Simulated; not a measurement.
The system is Ag2S.

```
Ag S
1.0
     0.00000    3.12399    3.12399
     3.12399    0.00000    3.12399
     3.12399    3.12399    0.00000
Ag S
2 1
Direct
  0.25000 0.25000 0.25000
  0.75000 0.75000 0.75000
  0.00000 0.00000 0.00000
```

The cell is a database's computed one.

- Program: an electronic-structure code
- Task: relaxation of cell and atoms
- Functional: RPBE
- Potentials or basis: built-in PAW
- Cutoff: 420 eV (not typed: the program's choice for these potentials)
- k mesh: 7 × 7 × 7
- Occupations: fermi-dirac, width 0.05 eV
- Spin: no spin polarisation

At the start: volume 20.33 Å³/atom.

Question: How do energy, volume and symmetry change on relaxing?

Answer: It ends after 4 steps and the volume is 21.28 Å³/atom (+4.7 %); space group Fm-3m (No. 225, to 0.05 Å).

Step by step:
| step | energy change (eV) | largest force (eV/Å) | volume (Å³) |
| --- | --- | --- | --- |
| 1 | 0.0000 | 0.0000 | 60.98 |
| 2 | -0.0211 | 0.0000 | 64.09 |
| 3 | -0.0214 | 0.0000 | 63.84 |
| 4 | -0.0223 | 0.0000 | 63.84 |

Final structure:
```cif
data_structure
_symmetry_space_group_name_H-M 'P 1'
_symmetry_Int_Tables_number 1
_cell_length_a 4.4861
_cell_length_b 4.4861
_cell_length_c 4.4861
_cell_angle_alpha 60.000
_cell_angle_beta 60.000
_cell_angle_gamma 60.000
_cell_volume 63.84
loop_
_atom_site_label
_atom_site_type_symbol
_atom_site_fract_x
_atom_site_fract_y
_atom_site_fract_z
_atom_site_occupancy
Ag1 Ag 0.25000 0.25000 0.25000 1
Ag2 Ag 0.75000 0.75000 0.75000 1
S1 S 0.00000 0.00000 0.00000 1
```

Caveat: the plane-wave basis is chosen anew once the cell has moved, so the energies of steps on either side of that aren't comparable; the PAW data sets come from PBE, with cores solved anew for the run's functional, which leaves a small shift of forces and pressure.

Cost: the RPBE cell relaxation behind this (3 atoms in its input) took 1.1 s of wall time on 2 threads of AMD EPYC 9R45 (Zen 5), with a peak memory of 0.47 GiB. The command was `dft run input.yaml --threads 2 --pin off --max-ram 5632MiB --backend cpu --events-out ev --progress --plain --runs-dir out`. The host was shared, so the time is rough. The program was a development build.
